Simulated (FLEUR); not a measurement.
MnSe under changes of volume

One of the cells (24.642 Å³/atom); the others are scaled copies at fixed shape and fractional positions:

```
CELL_PARAMETERS angstrom
0.00000 2.91000 2.91000
2.91000 0.00000 2.91000
2.91000 2.91000 0.00000
ATOMIC_POSITIONS crystal
Se 0.75000 0.75000 0.75000
Mn 0.00000 0.00000 0.00000
```

* Program: FLEUR MaX-R8.1 (later development tree)
* Functional: PBEsol
* Potentials or basis: all-electron
* Basis: FLAPW
* Kmax: 4.58 1/bohr
* k mesh: 8 × 8 × 8
* Occupations: fermi-dirac, width 0.05 eV
* Spin: collinear spin, ferromagnetic start
* Starting moments: [0.0, 4.0] μB

| volume (Å³/atom) | energy over the lowest point (meV/atom) | moment (μB per cell) |
| --- | --- | --- |
| 23.164 | 10.78 | 4.71 |
| 23.656 | ? | ? |
| 24.149 | 0.92 | 4.84 |
| 24.642 | 0.00 | 4.87 |
| 25.135 | 2.23 | 4.90 |
| 25.628 | 6.75 | 4.94 |
| 26.121 | 13.18 | 4.97 |

Problem. What does the run at 23.656 Å³/atom give?

Solution. Energy over the lowest point 4.70 meV/atom; moment 4.79 μB per cell.

Worked out: A Birch-Murnaghan fit of order 3 (a polynomial in V^(-2/3)) to the other rows has its minimum at 24.50 Å³/atom with B0 = V·E''(V) = 43 GPa and B' = 3.5. It gives 4.23 meV/atom at 23.656 Å³/atom, against the run's 4.70. A parabola through the other rows of the moment, of slope 0.114 μB per Å³/atom there, gives 4.77 μB, against the run's 4.79.

Energies are extrapolated to zero smearing.

Caveats: a cell with one magnetic atom can't hold antiferromagnetic order, which such compounds often take.

Run times: 7 timed runs behind this (PBEsol equation of state; inputs of 2 atoms) took 4.5 to 5.5 min of wall time each (median 4.9 min), on one thread of Arm Neoverse V1. Launch command: `inpgen -f crystal.txt -profile fastHighL; fleur_MPI`. The hosts were shared with other jobs.
